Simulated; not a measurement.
Al2Pt: the effect of functional

The system is Al2Pt.

```xyz
3
Lattice="0.0000 2.9746 2.9746 2.9746 0.0000 2.9746 2.9746 2.9746 0.0000" Properties=species:S:1:pos:R:3 pbc="T T T"
Pt    0.0000    0.0000    0.0000
Al    4.4619    4.4619    4.4619
Al    1.4873    1.4873    1.4873
```

The cell isn't the ideal one: volume scaled by 1.02.

Alike in all runs:

* Program: an electronic-structure code
* Task: single point
* Potentials or basis: all-electron LAPW, scalar-relativistic
* Cutoff: 232 eV (chosen from the basis error)
* Basis error allowed: 0.002 eV/atom
* k mesh: 8 × 8 × 8
* Occupations: fermi-dirac, width 0.05 eV
* Spin: no spin polarisation

```tsv
functional	pressure (GPa)
LDA	-6.3
PBEsol	-3.5
r2SCAN	?
```

Task: What does the run with functional r2SCAN give?

Result: Pressure -2.9 GPa.

Runs at the PBE level aren't shown here.

Time and hardware: 3 timed runs behind this (inputs of 3 atoms) needed 7.2 to 9.1 s of wall time each, on 2 threads of Arm Neoverse V1. The hosts were shared with other jobs. The program was a development build.
